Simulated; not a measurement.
Density of states of YCI (C2/m, a = 7.207 Å, b = 3.860 Å, c = 10.383 Å, α = 90.00°, β = 93.77°, γ = 90.00°), in states per eV and primitive cell, averaged over bins of 0.3 eV. Theory: DFT PBE+D3(BJ), scalar-relativistic, plane waves, PAW.

Cutoff 420 eV; k points 10×10×4 on the computed 6-atom cell (Γ-centred); Gaussian smearing, width 0.10 eV; no spin polarisation.

The cell is relaxed at this level. The states (both spins) are summed by tetrahedra on a 15×15×6 mesh at the self-consistent density. Energies are bin centres; the table starts no lower than −8 eV and ends at 6 eV, or lower where the solved bands end.

It is a metal at this level.

```tsv
E − E_F (eV)	total	Y 4d	I 5p	C 2p	C 2s
-7.10	2.65	0.42	0.04	0.88	1.03
-6.80	4.02	0.78	0.09	1.24	1.58
-6.50	0.00	0.00	0.00	0.00	0.00
-6.20	0.00	0.00	0.00	0.00	0.00
-5.90	0.00	0.00	0.00	0.00	0.00
-5.60	1.57	0.17	0.25	0.88	0.02
-5.30	4.32	0.53	0.67	2.46	0.15
-5.00	3.42	0.49	0.71	1.88	0.09
-4.70	5.80	0.76	1.84	2.86	0.06
-4.40	6.09	0.81	3.55	1.48	0.04
-4.10	4.53	0.57	2.56	1.14	0.05
-3.80	4.62	0.69	2.61	1.04	0.11
-3.50	5.14	0.70	3.22	0.89	0.13
-3.20	7.97	1.02	5.32	1.13	0.18
-2.90	7.01	0.76	4.92	0.93	0.16
-2.60	4.25	0.38	3.50	0.22	0.04
-2.30	3.13	0.29	2.67	0.10	0.02
-2.00	1.79	0.17	1.53	0.06	0.01
-1.70	1.04	0.39	0.41	0.21	0.00
-1.40	0.89	0.47	0.13	0.28	0.01
-1.10	1.08	0.56	0.14	0.36	0.01
-0.80	1.05	0.53	0.13	0.36	0.01
-0.50	1.05	0.57	0.10	0.35	0.01
-0.20	1.67	1.09	0.14	0.40	0.01
0.10	1.52	0.84	0.12	0.51	0.01
0.40	1.24	0.74	0.08	0.38	0.00
0.70	1.70	1.10	0.12	0.42	0.01
1.00	1.86	1.17	0.14	0.46	0.01
1.30	1.55	0.91	0.12	0.43	0.00
1.60	1.65	0.87	0.12	0.53	0.00
1.90	1.35	0.72	0.08	0.44	0.01
2.20	2.34	1.45	0.09	0.51	0.03
2.50	3.94	2.99	0.19	0.29	0.05
2.80	5.13	3.95	0.37	0.22	0.05
```

The columns after the total are the main Löwdin projections on the occupied valence shells of the potentials; 4 others are left out. The rest of the total lies in those, in shells that are empty in the free atom, which aren't projected, and between the atoms.

Spin-orbit coupling is left out, which matters for the bands of heavy elements.

Wall time of the runs: PBE+D3(BJ) single point (6 atoms), 2.4 min on one thread (processor not recorded); PBE+D3(BJ) cell relaxation (4 atoms), 3.9 min on one thread of Intel Xeon Platinum 8259CL (Skylake/Cascade Lake). Launch command of the longer: `dft run input.yaml --threads 1 --pin off --max-ram 2560MiB --backend cpu --events-out ev --progress --plain --runs-dir out`. The times give a sense of scale, and aren't a controlled comparison. Some hosts were shared, so the times are rough. The program was a development build.
